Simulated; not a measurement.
Bulk crystal (FeCo) after relaxation:

```
CELL_PARAMETERS angstrom
-2.80042 0.00000 0.00000
0.00000 -2.80042 0.00000
0.00000 0.00000 2.80042
ATOMIC_POSITIONS crystal
Fe 0.00000 0.00000 0.00000
Co 0.50000 0.50000 0.50000
```

Miller indices refer to the conventional cell of Pm-3m (No. 221), a = 2.800 Å, b = 2.800 Å, c = 2.800 Å, α = 90.00°, β = 90.00°, γ = 90.00°.

Consider the (100) slab of 9 planes, 11.2 Å thick with 15 Å of vacuum as cut; outer planes Fe (top) and Fe (bottom), all atoms relaxed.

All numbers below come from DFT PBEsol, scalar-relativistic, plane waves, PAW. Cutoff 420 eV; k points 12×12×1 on the computed 9-atom cell (Γ-centred); Gaussian smearing, width 0.10 eV; collinear spin from starting moments 2.99 1.98 2.99 1.98 2.99 1.98 2.99 1.98 2.99 μB. A dipole correction removes the field between periodic images along c.

The slab isn't stoichiometric (Fe5Co4), so its surface energy depends on the chemical potentials; it is given with the excess atoms taken from the element's standard state, a limit at which the compound may itself be unstable, so the figure can be too low.

Task: Predict the surface energy with the excess atoms taken from the elements.

Result: 3.03 J/m².

Task: Estimate the work function.

Result: 4.09 eV.

Task: Give the sequence of site moments over 0.05 μB in size, bottom to top.

Result: Fe 2.89, Co 1.79, Fe 2.73, Co 1.80, Fe 2.74, Co 1.80, Fe 2.73, Co 1.79, Fe 2.89 μB.

Task: The top two planes lie 1.400 Å apart in the bulk. How does relaxation change this?

Result: The spacing becomes 1.338 Å (-4.4 %).

Only parallel moments were tried here.

Time and hardware: 6 of the runs behind this needed 3.2 s to 2.4 min of wall time each (median 26 s), on 1 to 4 threads of AMD EPYC 9R45 (Zen 5) or Intel Xeon 6975P-C (Granite Rapids), where recorded. Of these: PBEsol cell relaxation (2 atoms), 12 s on 2 threads; PBEsol single point (2 runs, 2 to 9 atoms), 3.2 to 73 s each on 2 threads; PBEsol relaxation (9 atoms), 2.4 min on 2 threads. This isn't a like-for-like benchmark. Some hosts were shared, and the program was a development build.
